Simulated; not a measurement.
# VS₂, space group P-3m1: a comparison of functionals at one structure

Computed with an electronic-structure code, Python API.

At the Python prompt:
```pycon
>>> import dft as az
>>> import pandas as pd
>>> from pymatgen.core import Lattice, Structure
>>> from pymatgen.io.ase import AseAtomsAdaptor
>>> MESH = (10, 10, 5)
>>> FILLING = "fermi_dirac"
>>> pmg_structure = Structure(
...     Lattice([(3.269665, 0.0, 0.0), (-1.634833, 2.831613, 0.0), (0.0, 0.0, 5.933072)]),
...     ["V", "S", "S"],
...     [
...         (0.0, 0.0, 0.0),
...         (2 / 3, 1 / 3, 0.760623),
...         (1 / 3, 2 / 3, 0.239377),
...     ],
... )
>>> system = az.Crystal.from_ase(AseAtomsAdaptor.get_atoms(pmg_structure)).moments(V=2.0)
>>> system.resolved().tree()["lattice"]
((3.269665, 0.0, 0.0), (-1.634833, 2.831613, 0.0), (0.0, 0.0, 5.933072))
>>> setup = system.calculation().spin("collinear").kpoints(*MESH).occupations(FILLING).stress()
>>> rows = []
>>> for value in ["blyp", "lda", "pbesol"]:
...     rep = setup.functional(value).run().report
...     rows.append((value, rep["free_energy_ev"] / len(rep["lattice"]["sites"]), rep["n_iterations"], sum(rep["stress_gpa"][i][i] for i in range(3)) / 3, rep["magnetization_mub"], rep["n_kpoints"]))
...
DeckWarning: basis.ecutwfc = 420 eV, auto-derived from the records' recommended cutoffs: set by V (normal level)
RunWarning: the starting moments were not kept: the SCF closed with an absolute magnetisation of 3.7e-6 μB, where they sum to 2 μB in size (1 site). That is at most 0.1 of that sum. Measured as dr2_m measures the in/out step, that magnetisation stands 7.7e-12 eV from none, at or under the dr2_threshold of 1.0e-7 eV: it is no larger than a step whose dr2_m would equal this threshold. The system [...]
>>> table = pd.DataFrame(rows, columns=["functional", "F/atom (eV)", "iterations", "P (GPa)", "moment (muB)", "k-points"])
>>> table.round(5)
  functional  F/atom (eV)  iterations  P (GPa)  moment (muB)  k-points
0       blyp  -1578.24168          13  4.39329       0.47734        58
1        lda  -1534.07914          15 -8.57649       0.00000        58
2     pbesol  -1552.60838          14 -5.63095       0.30804        58
```

From lowest to highest: LDA (-8.6 GPa), PBEsol (-5.6 GPa) and BLYP (4.4 GPa). At a fixed cell a lower pressure usually means a smaller equilibrium volume, so LDA prefers the smallest cell and BLYP the largest.

Notes:
- The SCF didn't keep the moments it started from (some shrank, vanished or turned); what is printed is the state reached.
- BLYP can be off by several per cent in the lattices of metals, and by several GPa in the pressure at a fixed cell.
- The mesh is modest for a metal, so energies can be off by several to tens of meV an atom and pressures by half a GPa or more; differences at equal mesh fare better.
- The overall sign of a collinear moment is arbitrary, and semilocal functionals can give small moments to compounds that are paramagnetic.
- With one magnetic atom the cell can hold only ferromagnetic order.
- Pressure is positive in compression.
- This cell is a computed structure, which may not be the phase found in nature.
- Warnings are shown shortened and without file and line.
- Total energies of different functionals can't be compared; pressures, moments and gaps at this one structure can.
- Wall time of the script: 34 s on 1 thread of Arm Neoverse V1 (shared host), peak memory 0.56 GiB.
